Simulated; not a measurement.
LuSb (rocksalt structure): what the numbers say

**What was measured.** From “Electronic structure of RSb (R = Y, Ce, Gd, Dy, Ho, Tm, Lu) studied by angle-resolved photoemission spectroscopy”, 2017, arxiv:1704.06237, for a bulk crystal of LuSb: lattice constant a 6.06 Å.

The results are compared with them further down.

The computed numbers are results of PBE, scalar-relativistic (no spin polarisation) in a plane-wave PAW code at 420 eV, Γ-centred 10×10×10 mesh, 0.05 eV Gaussian smearing; PAW files: the program's generated set soft_2.

The cell was built from a prototype; rock salt is the usual structure of such lanthanide and actinide compounds.

The relaxed structure (symmetry read at 0.01 Å). It takes space group Fm-3m (No. 225, cubic). Conventional cell: a = 6.090 Å, b = 6.090 Å, c = 6.090 Å, α = 90.00°, β = 90.00°, γ = 90.00°. Around Lu (site symmetry m-3m) lie 6 Sb at 3.04 Å. Around Sb (site symmetry m-3m) lie 6 Lu at 3.04 Å. (Neighbours are counted to 15 % beyond the shortest distance.)

Results at this level of theory:

| Item | Value |
| --- | --- |
| Volume | 28.23 Å³/atom |
| Band gap | zero (metallic) |
| Density of states at the Fermi level | 0.13 states/(eV·atom) |
| Bader charges | Lu 1.58; Sb -1.58 e |
| f electrons (orthogonalised atomic orbitals) | Lu 13.99 |
| Formation energy from the elements (0 K, uncorrected) | -0.99 eV/atom |
| Bulk modulus (Birch–Murnaghan) | 61 GPa |
| Pressure derivative B0′ | 4.6 |

Question: Should it be a metal or an insulator?

Answer: Formal charges Lu³⁺, Sb³⁻ balance and leave closed shells on every ion, yet the run finds no gap: the anions' valence bands overlap the cations' empty bands by 1.3 eV on the mesh. A better functional would shrink the overlap, but with one this large it would likely leave a semimetal or metal.

Bader charges against formal ones: Lu +1.58 (+3), Sb −1.58 (−3). The cations give up 53 % of the formal charge; Bader charges stay under formal ones because the anions' density reaches into the cations' basins, the more so the higher the formal charge and the softer the anion.

Question: How stiff is it, in energy terms?

Answer: B0·V0 = 61.1 GPa × 28.23 Å³ = 10.76 eV/atom sets the scale: near the minimum ΔE ≈ ½ B0 V0 x², with x = V/V0 − 1, and a pressure of 0.6 GPa squeezes the volume by about 1 %. At the ends of the curve: x = −5.5 % predicts 16.2 meV/atom and the run gives 18.0; x = +10.0 % predicts 54.0 meV/atom and the run gives 45.2. The lopsidedness is anharmonic: atoms resist being pushed together more than being pulled apart.

**Against experiment.** A measured lattice constant a of LuSb is 6.06 Å (quoted in “Electronic structure of RSb (R = Y, Ce, Gd, Dy, Ho, Tm, Lu) studied by angle-resolved photoemission spectroscopy”, 2017, arxiv:1704.06237); the calculated 6.090 Å misses it by +0.5 %. The calculation is for a static lattice, without zero-point motion or thermal expansion.

Scalar-relativistic only: spin–orbit splittings of the heavy atoms' levels are missing.

Run times: 8 of the runs behind this (PBE single point; inputs of 2 atoms) took 3.5 to 22 s of wall time each (median 4.3 s), on 2 threads of Arm Neoverse N1. Launch command: `dft run input.yaml --threads 2 --pin off --max-ram 2662MiB --backend cpu --events-out ev --progress --plain --runs-dir out`. The hosts were shared, and the program was a development build.
